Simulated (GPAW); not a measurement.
Input of a GPAW 26.7.0 run:

run.py

```python
from ase import Atoms
from ase.dft.bandgap import bandgap
from ase.io import write
from ase.units import Bohr, GPa
from gpaw import GPAW, PW
from gpaw.elf import elf_from_dft_calculation

atoms = Atoms(['Sc', 'Mg'],
              cell=[[3.59645124, 0.0, 0.0],
                    [0.0, 3.59645124, 0.0],
                    [0.0, 0.0, 3.59645124]],
              scaled_positions=[[0.5, 0.5, 0.5],
                                [0.0, 0.0, 0.0]],
              pbc=True)

calc = GPAW(mode=PW(800),
            xc='PBE',
            kpts={'size': (7, 7, 7), 'gamma': True},
            occupations={'name': 'fermi-dirac', 'width': 0.05},
            nbands=21,
            convergence={'density': 1e-05, 'energy': 1e-05},
            maxiter=150,
            txt='gpaw.txt')
atoms.calc = calc
energy = atoms.get_potential_energy()
forces = atoms.get_forces()
stress = atoms.get_stress()
calc.write('gs.gpw')
write('result.traj', atoms)
print(f'Energy: {energy:.6f} eV')
print('Forces (eV/A):')
print(forces.round(4))
print('Stress (GPa):', (stress / GPa).round(3))
print('Fermi level:', round(calc.get_fermi_level(), 4), 'eV')
print(f'Gap: {bandgap(calc)[0]:.4f} eV, direct: {bandgap(calc, direct=True)[0]:.4f} eV')

# fields on the real-space grid
write('density.cube', atoms, data=calc.get_pseudo_density() * Bohr**3)
write('potential.cube', atoms, data=calc.get_electrostatic_potential())
write('elf.cube', atoms, data=elf_from_dft_calculation(calc).data)
```

Potentials or basis: GPAW PAW data sets (gpaw-data 1.2.1), pw.

Command:

```console
$ OMP_NUM_THREADS=1 python run.py
```

Predict the band gap on the k mesh.

none (metal or under the smearing width).

Estimate the pressure.

-0.1 GPa.

A run of the PBE single point behind this (2 atoms in its input) took 35 s of wall time on one thread of AMD EPYC (Zen 3). The host was shared, so the time is rough.
